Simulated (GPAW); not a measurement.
# ZnSe (Stilleite) (F-43m) in GPAW: a series of runs, part 2 of 2

GPAW 26.7.0. The steps go on from the part before.

## (3) Single point, PBE

run.py reads:

```python
from ase import Atoms
from ase.dft.bandgap import bandgap
from ase.io import write
from ase.units import GPa
from gpaw import GPAW, PW, setup_paths

setup_paths.insert(0, '.')

atoms = Atoms(['Se', 'Zn'],
              cell=[[0.0, 2.8338, 2.8338],
                    [2.8338, 0.0, 2.8338],
                    [2.8338, 2.8338, 0.0]],
              scaled_positions=[[0.75, 0.75, 0.75],
                                [0.0, 0.0, 0.0]],
              pbc=True)

calc = GPAW(mode=PW(500),
            xc='PBE',
            kpts={'size': (7, 7, 7), 'gamma': True},
            occupations={'name': 'fermi-dirac', 'width': 0.01},
            nbands=18,
            convergence={'density': 1e-05, 'energy': 1e-05},
            maxiter=150,
            txt='gpaw.txt')
atoms.calc = calc
energy = atoms.get_potential_energy()
forces = atoms.get_forces()
stress = atoms.get_stress()
calc.write('gs.gpw')
write('result.traj', atoms)
print(f'Energy: {energy:.6f} eV')
print('Forces (eV/A):')
print(forces.round(4))
print('Stress (GPa):', (stress / GPa).round(3))
print('Fermi level:', round(calc.get_fermi_level(), 4), 'eV')
print(f'Gap: {bandgap(calc)[0]:.4f} eV, direct: {bandgap(calc, direct=True)[0]:.4f} eV')
```

Potentials or basis: PAW data sets generated in the run's folder for this functional, pw.

On the command line:

```bash
gpaw-setup -f PBE Se Zn
OMP_NUM_THREADS=1 python run.py
```

gpaw.txt:

```text
__  _  _
 | _ |_)|_||  |
 |__||  | ||/\| - 26.7.0

Input parameters:
  mode=PW(ecut=500.0),
  convergence={'density': 1e-05, 'energy': 1e-05},
  kpts=MonkhorstPack(size=(7, 7, 7), gamma=True),
  maxiter=150,
  nbands=18,
  occupations=Occupations(name='fermi-dirac', width=0.01),
  xc=XC(name='PBE')

Diagonalizing LCAO Hamiltonian
Converting LCAO to pw mode

                    Se

       Zn

Atoms  # Å, Bohr magnetons
|   | symbol |        x |        y |        z |    initial magnetic moments |
|---|--------|----------|----------|----------|-----------------------------|
| 0 |     Se | 4.250700 | 4.250700 | 4.250700 | ( 0.0000,  0.0000,  0.0000) |
| 1 |     Zn | 0.000000 | 0.000000 | 0.000000 | ( 0.0000,  0.0000,  0.0000) |

Unit cell  # Å
| periodic |        x |        y |        z |  lengths |    angles |
|----------|----------|----------|----------|----------|-----------|
|      yes | 0.000000 | 2.833800 | 2.833800 | 4.007598 | 60.000000 |
|      yes | 2.833800 | 0.000000 | 2.833800 | 4.007598 | 60.000000 |
|      yes | 2.833800 | 2.833800 | 0.000000 | 4.007598 | 60.000000 |

Number of symmetries: 24
Symmetry operations  # r_c * U_cc + t_c -> r_c
|    | kind |            matrix            |
|----|------|------------------------------|
|  0 |  E   |  1, 0, 0,  0, 1, 0,  0, 0, 1 |
|  1 |  σ   |  1, 0, 0,  0, 0, 1,  0, 1, 0 |
|  2 |  σ   |  1, 0,-1,  0, 1,-1,  0, 0,-1 |
|  3 |  C3  |  1, 0,-1,  0, 0,-1,  0, 1,-1 |
|  4 |  C3  |  1,-1, 0,  0,-1, 1,  0,-1, 0 |
|  5 |  σ   |  1,-1, 0,  0,-1, 0,  0,-1, 1 |
|  6 |  σ   |  0, 1, 0,  1, 0, 0,  0, 0, 1 |
|  7 |  C3  |  0, 1, 0,  0, 0, 1,  1, 0, 0 |
|  8 |  C2  |  0, 1,-1,  1, 0,-1,  0, 0,-1 |
|  9 |  S4  |  0, 1,-1,  0, 0,-1,  1, 0,-1 |
| 10 |  C3  |  0, 0, 1,  1, 0, 0,  0, 1, 0 |
| 11 |  σ   |  0, 0, 1,  0, 1, 0,  1, 0, 0 |
| 12 |  S4  |  0, 0,-1,  1, 0,-1,  0, 1,-1 |
| 13 |  C3  |  0, 0,-1,  0, 1,-1,  1, 0,-1 |
| 14 |  S4  |  0,-1, 1,  1,-1, 0,  0,-1, 0 |
| 15 |  C2  |  0,-1, 1,  0,-1, 0,  1,-1, 0 |
| 16 |  C3  |  0,-1, 0,  1,-1, 0,  0,-1, 1 |
| 17 |  S4  |  0,-1, 0,  0,-1, 1,  1,-1, 0 |
| 18 |  S4  | -1, 1, 0, -1, 0, 1, -1, 0, 0 |
| 19 |  C3  | -1, 1, 0, -1, 0, 0, -1, 0, 1 |
| 20 |  C3  | -1, 0, 1, -1, 1, 0, -1, 0, 0 |
| 21 |  S4  | -1, 0, 1, -1, 0, 0, -1, 1, 0 |
| 22 |  σ   | -1, 0, 0, -1, 1, 0, -1, 0, 1 |
| 23 |  C2  | -1, 0, 0, -1, 0, 1, -1, 1, 0 |

BZ-sampling:
  Number of BZ points: 343
  Number of IBZ points: 20

  Monkhorst-Pack size: [7, 7, 7]
  Monkhorst-Pack shift: [0, 0, 0]

K-points  # in reciprocal-cell coordinates
|     |                                coordinates |     weight |
|-----|--------------------------------------------|------------|
|   0 | (  0.00000000,   0.00000000,   0.00000000) | 0.00291545 |
|   1 | (  0.14285714,   0.14285714,   0.00000000) | 0.01749271 |
|   2 | (  0.14285714,   0.14285714,   0.14285714) | 0.02332362 |
|   3 | (  0.28571429,   0.14285714,   0.14285714) | 0.03498542 |
|   4 | (  0.28571429,   0.28571429,   0.00000000) | 0.01749271 |
|   5 | (  0.28571429,   0.28571429,   0.14285714) | 0.06997085 |
|   6 | (  0.28571429,   0.28571429,   0.28571429) | 0.02332362 |
|   7 | (  0.42857143,  -0.28571429,  -0.28571429) | 0.03498542 |
|   8 | (  0.42857143,   0.28571429,  -0.42857143) | 0.13994169 |
|   9 | (  0.42857143,   0.28571429,  -0.28571429) | 0.06997085 |
| ... |                                            |            |
|  19 | (  0.42857143,   0.42857143,   0.42857143) | 0.02332362 |

Plane wave coefficients: 1173
Cutoff: 500.0 eV

Spin-components: 1 (collinear spins)
Bands:           18
Projectors:      11
Spin-degeneracy: 2
Datatype:        complex128

Density:
  Valence electrons: 18.0
  Components: 1
  Grid points: [21 21 21]
  Charge: 0.0  # |e|

Potential:
  Grid points: [21 21 21]

species:
  Se:
    name:    Selenium
    Z:       34.0
    valence: 6
    core:    28
    charge:  0.0  # [|e|]
    compensation charges:
      type: gauss
      rc: 0.27  # [Å]
      lmax: 2
    cutoffs:
      filter: 1.77  # [Å]
      core: 2.67  # [Å]
    projectors
    | kind |    occ | energy [eV] | rcut [Å] |
    |------|--------|-------------|----------|
    |   4s |  2.000 |     -17.277 |    0.847 |
    |   4p |  4.000 |      -6.512 |    1.005 |
    |    s |        |       9.934 |    0.847 |
    |    p |        |      20.699 |    1.005 |
    |    d |        |       0.000 |    0.847 |

    Using partial waves for Se as LCAO basis

  Zn:
    name:    Zinc
    Z:       30.0
    valence: 12
    core:    18
    charge:  0.0  # [|e|]
    compensation charges:
      type: gauss
      rc: 0.37  # [Å]
      lmax: 2
    cutoffs:
      filter: 2.14  # [Å]
      core: 2.28  # [Å]
    projectors
    | kind |    occ | energy [eV] | rcut [Å] |
    |------|--------|-------------|----------|
    |   4s |  2.000 |      -5.977 |    1.286 |
    |   4p |  0.000 |      -1.117 |    1.270 |
    |   3d | 10.000 |     -10.142 |    1.180 |
    |    s |        |      21.234 |    1.286 |
    |    p |        |      26.095 |    1.270 |
    |    d |        |      17.070 |    1.180 |

    Using partial waves for Zn as LCAO basis

Reference energy: -114964.860342  # eV

eigensolver:
  PPCG
  Converge bands: occupied
  niter=2

density mixing:
  MSR1-Mixer
  Pratt-step length: 0.05
  Maximum mixing coefficient: 0.75
  Old densities: 10
  SVD Regularization: 0.005
  Good broyden scale: 1.0
  Trust region scale: 1.0
  Backstep threshold: 4.0
  History deletion threshold: 6.0
  Fourier metric: weight=20.0, sigma=0.015

occupation numbers:
  Fermi-Dirac:
    width: 0.0100  # eV

poisson solver:
  ecut: 4000.0  # eV

xc functional:
  name: PBE with 2 nearest neighbor stencil

convergence criteria:
- Maximum integral of absolute [dens]ity change: 1e-05 electrons / valence electron
- Maximum [total energy] change in last 3 cyles: 1e-05 eV / valence electron
- Maximum integral of absolute [eigenst]ate change: 4e-08 eV^2 / valence electron
maximum number of iterations: 150

SCF iterations
|iter     | |      energy | eigst |  dens |
|---------|-|-------------|-------|-------|
|iter:   1| |   -6.332567 | -0.33 |       |
|iter:   2| |   -6.274818 | -2.25 | -1.24 |
|iter:   3| |   -6.092264 | -1.66 | -1.28 |
|iter:   4| |   -6.091978 | -2.68 | -1.83 |
|iter:   5| |   -6.092990 | -3.84 | -2.31 |
|iter:   6| |   -6.092952 | -4.33 | -2.95 |
|iter:   7| |   -6.092972c| -5.38 | -3.53 |
|iter:   8| |   -6.092976c| -6.20 | -3.93 |
|iter:   9| |   -6.092976c| -8.27c| -5.05c|

Converged in 9 steps
Energy contributions relative to reference atoms: (reference = -114964.860342)

Energy contributions:
  Kinetic:          13.079329
  Coulomb:         -11.114449
  Zero:             -0.049948
  External:          0.000000
  Xc:               -8.007908
  Entropy:          -0.000000
  Spinorbit:         0.000000
  ----------------------------
  Free energy:      -6.092976
  Extrapolated:     -6.092976

dipole moment: (-7.077876, -7.077876, -7.077876)  # |e|*Ang

Fermi level: 4.355
Eigenvalues  # (at kpt = [0.000, 0.000, 0.000])
| band index |      eig [eV] | occ [0-2] |
|------------|---------------|-----------|
|          0 |        -9.373 |     2.000 |
|          1 |        -2.643 |     2.000 |
|          2 |        -2.643 |     2.000 |
|          3 |        -2.643 |     2.000 |
|          4 |        -2.278 |     2.000 |
|          5 |        -2.278 |     2.000 |
[... 10 lines left out ...]
|         16 |        16.945 |     0.000 |
|         17 |        16.945 |     0.000 |

Gap: 1.298 eV
Transition (v -> c):
  (s=0, k=0, n=8, [0.00, 0.00, 0.00]) -> (s=0, k=0, n=9, [0.00, 0.00, 0.00])
No difference between direct/indirect transitions

Forces  # eV/Ang
|       x |        y |        z |
|---------|----------|----------|
| 0.00000 | -0.00000 |  0.00000 |  # Se   0
| 0.00000 | -0.00000 | -0.00000 |  # Zn   1

Stress tensor  # eV/Ang^3
|         x |         y |         z |
|-----------|-----------|-----------|
| -0.012128 |  0.000000 | -0.000000 |
|  0.000000 | -0.012128 | -0.000000 |
| -0.000000 | -0.000000 | -0.012128 |

# Writing to gs.gpw (mode='')
```

Hardware: 1 thread of Arm Neoverse V2, shared host.

Results:

```yaml
Free_energy: -6.0930 eV
Pressure: 1.9 GPa
Band_gap_on_the_k_mesh: 1.30 eV, direct
```

Caveat: the cutoff is short for stress and forces, so pressures can be off by a GPa or more.

## (4) Single point, PBE (cell strained at random at fixed volume)

Changes to run.py since step 3:

```diff
@@ -4,10 +4,8 @@
 from ase.units import GPa
-from gpaw import GPAW, PW, setup_paths
-
-setup_paths.insert(0, '.')
+from gpaw import GPAW, PW
 
 atoms = Atoms(['Se', 'Zn'],
-              cell=[[0.0, 2.8338, 2.8338],
-                    [2.8338, 0.0, 2.8338],
-                    [2.8338, 2.8338, 0.0]],
+              cell=[[0.047563, 2.85538, 2.798898],
+                    [2.90375, 0.035819, 2.810642],
+                    [2.898737, 2.862112, 0.040831]],
               scaled_positions=[[0.75, 0.75, 0.75],
@@ -16,3 +14,3 @@
 
-calc = GPAW(mode=PW(500),
+calc = GPAW(mode=PW(400),
             xc='PBE',
```

Potentials or basis: GPAW PAW data sets (gpaw-data 1.2.1), pw.

On the command line:

```bash
OMP_NUM_THREADS=1 python run.py
```

gpaw.txt:

```text
__  _  _
 | _ |_)|_||  |
 |__||  | ||/\| - 26.7.0

Input parameters:
  mode=PW(ecut=400.0),
  convergence={'density': 1e-05, 'energy': 1e-05},
  kpts=MonkhorstPack(size=(7, 7, 7), gamma=True),
  maxiter=150,
  nbands=18,
  occupations=Occupations(name='fermi-dirac', width=0.01),
  xc=XC(name='PBE')

Diagonalizing LCAO Hamiltonian
Converting LCAO to pw mode

                     Se

       Zn

Atoms  # Å, Bohr magnetons
|   | symbol |        x |        y |        z |    initial magnetic moments |
|---|--------|----------|----------|----------|-----------------------------|
| 0 |     Se | 4.387538 | 4.314983 | 4.237778 | ( 0.0000,  0.0000,  0.0000) |
| 1 |     Zn | 0.000000 | 0.000000 | 0.000000 | ( 0.0000,  0.0000,  0.0000) |

Unit cell  # Å
| periodic |        x |        y |        z |  lengths |    angles |
|----------|----------|----------|----------|----------|-----------|
|      yes | 0.047563 | 2.855380 | 2.798898 | 3.998661 | 58.368724 |
|      yes | 2.903750 | 0.035819 | 2.810642 | 4.041380 | 58.857558 |
[... 148 lines left out ...]
Energy contributions relative to reference atoms: (reference = -114964.858784)

Energy contributions:
  Kinetic:          13.669734
  Coulomb:         -11.585306
  Zero:             -0.087719
  External:          0.000000
  Xc:               -8.038052
  Entropy:          -0.000000
  Spinorbit:         0.000000
  ----------------------------
  Free energy:      -6.041343
  Extrapolated:     -6.041343

dipole moment: (-7.261248, -7.113574, -6.999534)  # |e|*Ang

Fermi level: 4.381
Eigenvalues  # (at kpt = [0.000, 0.000, 0.000])
| band index |      eig [eV] | occ [0-2] |
|------------|---------------|-----------|
|          0 |        -9.371 |     2.000 |
|          1 |        -2.649 |     2.000 |
|          2 |        -2.639 |     2.000 |
|          3 |        -2.627 |     2.000 |
|          4 |        -2.275 |     2.000 |
|          5 |        -2.270 |     2.000 |
[... 10 lines left out ...]
|         16 |        16.594 |     0.000 |
|         17 |        16.907 |     0.000 |

Gap: 1.218 eV
Transition (v -> c):
  (s=0, k=0, n=8, [0.00, 0.00, 0.00]) -> (s=0, k=0, n=9, [0.00, 0.00, 0.00])
No difference between direct/indirect transitions

Forces  # eV/Ang
|        x |        y |        z |
|----------|----------|----------|
|  0.05067 |  0.10266 |  0.07899 |  # Se   0
| -0.05068 | -0.10267 | -0.07900 |  # Zn   1

Stress tensor  # eV/Ang^3
|         x |         y |         z |
|-----------|-----------|-----------|
| -0.004457 |  0.005235 |  0.006739 |
|  0.005235 | -0.007405 |  0.003632 |
|  0.006739 |  0.003632 | -0.011298 |

# Writing to gs.gpw (mode='')
```

Hardware: 1 thread of Arm Neoverse V2, shared host.

These settings aren't checked as converged: the numbers below hold their error.

Results:

```
Free energy            : -6.0413 eV
Pressure               : 1.2 GPa
Largest force          : 0.139 eV/Å
Band gap on the k mesh : 1.22 eV, direct
```

Caveat: the cutoff is short for stress and forces, so pressures can be off by a GPa or more.

## (5) Against experiment

Step 3. Measured gap of ZnSe: 2.695 eV (an exciton energy, a little under the gap; 300 K; “Alloy Disordering Effects on the Thermal Conductivity and Energy Gap Temperature Dependence of Cd1−xZnxSe Ternary Crystals Grown by the Bridgman Method”, 2023, pmc:10253836). This calculation gives 1.30 eV (-1.40 eV). So large a miss can be the level of theory's own, or it may mean another phase, state or a wrong row. Spin-orbit coupling on Se is left out. The value is that of PBE, without temperature or zero-point motion. Semilocal functionals fall short of measured gaps as a rule.
